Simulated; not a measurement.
Runs of the program on MnSb. Symmetry: P6_3/mmc, No. 194, hexagonal system. Conventional cell: a = 4.150 Å, b = 4.150 Å, c = 5.780 Å, α = 90.00°, β = 90.00°, γ = 120.00°. Sb (site symmetry -6m2) is surrounded by 6 Mn at 2.80 Å. Mn (site symmetry -3m) is surrounded by 6 Sb at 2.80 Å and 2 Mn at 2.89 Å.

```csv
task,level,spin,U,cell,k mesh,smearing,hubbard projectors,double counting,atoms under strain,gap on the mesh (eV),pressure (GPa),moment (μB),relaxed volume (Å³/atom)
relaxation of cell and atoms,PBEsol+D4,"collinear, ferromagnetic start",-,relaxed,7 × 7 × 5,fermi-dirac 0.05 eV,-,-,-,none,0.0,5.35,18.18
relaxation of cell and atoms,RPBE+D3(BJ),"collinear, ferromagnetic start",-,relaxed,7 × 7 × 5,fermi-dirac 0.05 eV,-,-,-,-,0.0,3.95,(a)
relaxation of cell and atoms,RPBE+D4,"collinear, ferromagnetic start",-,relaxed,7 × 7 × 5,fermi-dirac 0.05 eV,-,-,-,none,0.0,6.01,19.10
single point,LDA+U,"collinear, ferrimagnetic start",Mn d U = 2.5 eV,as given,7 × 7 × 5,tetrahedron,ortho-atomic (the default),fll (the default),-,none,-2.7,(b),-
elastic constants,PBEsol,"collinear, ferromagnetic start",-,as given,5 × 5 × 4,fermi-dirac 0.05 eV,-,-,relaxed,none,-7.2,6.66,-
```

Alike in all rows: potentials or basis built-in PAW; cutoff (eV) 420.

Problem. Fill in the values left out.

Solution. (a) 15.66; (b) 0.00.

Caveats: the PAW data sets come from PBE, with cores solved anew for the run's functional, which leaves a small shift of forces and pressure; the plane-wave basis is chosen anew once the cell has moved, so the energies of steps on either side of that aren't comparable (some runs); the volume moved by over 15 % (some runs); pairwise dispersion overbinds metals, which lowers pressure and volume (some runs); the volume moved by -16 % from the deposited cell, more than functionals usually miss (some runs); the volume moved by -27 % from the deposited cell, more than functionals usually miss (some runs); the volume moved by -11 % from the deposited cell, more than functionals usually miss (some runs).

A k mesh can miss the band edges, and the runs leave out spin-orbit coupling on Sb.

A gap of «none» marks a metal or a gap under the smearing width.

Runs at the PBE level aren't shown here.

Wall time of the runs with 4 atoms in the input: LDA+U single point, 10 s; PBEsol elastic-constant run, 21 s; PBEsol+D4 cell relaxation, 23 s; RPBE+D4 cell relaxation, 24 s; RPBE+D3(BJ) cell relaxation, 30 s. They ran on 2 threads of various AMD EPYC, Arm Neoverse and Intel Xeon processors. Launch command: `dft run input.yaml --threads 2 --pin off --max-ram 5632MiB --backend cpu --events-out ev --progress --plain --runs-dir out`. This isn't a like-for-like benchmark. The hosts were shared, and the program was a development build.
